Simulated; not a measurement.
**MgRh: changes ranked by their effect on the pressure**

```
CELL_PARAMETERS angstrom
3.09920 0.00000 0.00000
0.00000 3.09920 0.00000
0.00000 0.00000 3.09920
ATOMIC_POSITIONS crystal
Mg 0.00000 0.00000 0.00000
Rh 0.50000 0.50000 0.50000
```

Atom numbers follow the list: Mg1, Rh2.

The cell is COD entry 1539836, as deposited and not checked against the literature; nothing was relaxed.

Spin polarisation is left out, and whether a magnetic state lies lower isn't shown here.

All numbers below come from DFT, PBE, all-electron LAPW, scalar-relativistic.

Sampling and basis: a Γ-centred 13×13×13 k mesh, Fermi–Dirac smearing of 0.05 eV, basis error target 0.25 meV/atom, no spin polarisation.

In this reference run the pressure is 2.7 GPa (positive in compression). Each change below is made alone, on the same k mesh, with fractional coordinates held unless an atom is moved; x, y and z are the Cartesian axes.

(1) Order the changes by the shift of the pressure, most negative first.
A. functional r2scan
B. spin-orbit coupling on
C. volume scaled by 1.02
D. no relativity
E. functional pbesol
F. functional lda

## Answers

(1) F (-8.9 GPa), E (-4.6 GPa), A (-3.7 GPa), C (-2.4 GPa), B (+0.1 GPa), D (+3.0 GPa).

Timing: 7 timed runs behind this (inputs of 2 atoms) took 20 s to 3.5 min of wall time each (median 22 s), on one thread (processor not recorded). The program was a development build.
